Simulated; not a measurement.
# How much do the gradients of CuHgSeBr depend on the method?

Cell: a computed structure from the Materials Project (it need not be an observed phase).

```cif
data_CuHgSeBr
_symmetry_space_group_name_H-M 'Pmma'
_symmetry_Int_Tables_number 51
_cell_length_a 10.3074
_cell_length_b 4.3280
_cell_length_c 9.8233
_cell_angle_alpha 90.000
_cell_angle_beta 90.000
_cell_angle_gamma 90.000
loop_
_atom_site_label
_atom_site_type_symbol
_atom_site_symmetry_multiplicity
_atom_site_Wyckoff_symbol
_atom_site_fract_x
_atom_site_fract_y
_atom_site_fract_z
Cu Cu 4 i 0.0990 0.0000 0.2176
Hg5 Hg 2 f 0.2500 0.5000 0.7901
Hg6 Hg 2 d 0.5000 0.5000 0.5000
Se Se 4 j 0.4977 0.5000 0.7594
Br13 Br 2 e 0.7500 0.0000 0.9777
Br15 Br 2 e 0.7500 0.0000 0.5670
```

One atom of each set is listed.

First run. Method: Kohn–Sham DFT, PBE, plane waves and PAW, scalar-relativistic, 420 eV cutoff, Γ-centred 3×7×3 k-points, Fermi–Dirac smearing 0.02 eV.

```csv
site,V_zz (10²¹ V/m²),η
Cu,1.62,0.56
Hg5,-43.5,0.11
Hg6,-48.2,0.03
Se,-22.2,0.29
Br13,17.02,0.66
Br15,-14.69,0.58
```

Second run. The same atoms and settings, except that the functional is r2SCAN and the cutoff is 500 eV.

Task: Given the first result, estimate the second.

Result: 

```json
{"site": "Cu", "V_zz": "2.16", "η": "0.22", "change of V_zz": "+0.54"}
{"site": "Hg5", "V_zz": "-49.6", "η": "0.10", "change of V_zz": "-6.11"}
{"site": "Hg6", "V_zz": "-55.1", "η": "0.02", "change of V_zz": "-6.92"}
{"site": "Se", "V_zz": "-23.2", "η": "0.28", "change of V_zz": "-1.02"}
{"site": "Br13", "V_zz": "15.70", "η": "0.65", "change of V_zz": "-1.32"}
{"site": "Br15", "V_zz": "-13.42", "η": "0.63", "change of V_zz": "+1.27"}
```

The largest change of V_zz is on Hg6, from -48.2 to -55.1. In per cent, |V_zz| changes by +33 on Cu, +14 on Hg, +5 on Se, -9 to -8 on Br (all sites that start above 0.5). Where |V_zz| stays above 0.1, η moves most on Cu, from 0.56 to 0.22.

Spin–orbit coupling is left out, which by the program's warning shifts gradients at and beside heavy atoms such as Hg by some per cent, and by up to a factor of two.
For the first run: With a gap of 0.5 eV on this mesh, the gradients can still move by some per cent as the k-mesh gets denser.

Run times: of two timed runs behind this (inputs of 16 atoms), the shorter needed 1.7 min of wall time and the longer 3.4 min, on one thread of Arm Neoverse V2. Launch command: `dft run input.yaml --threads 1 --pin off --max-ram 3072MiB --backend cpu --events-out ev --progress --plain --runs-dir out`. The hosts were shared with other jobs. The program was a development build.
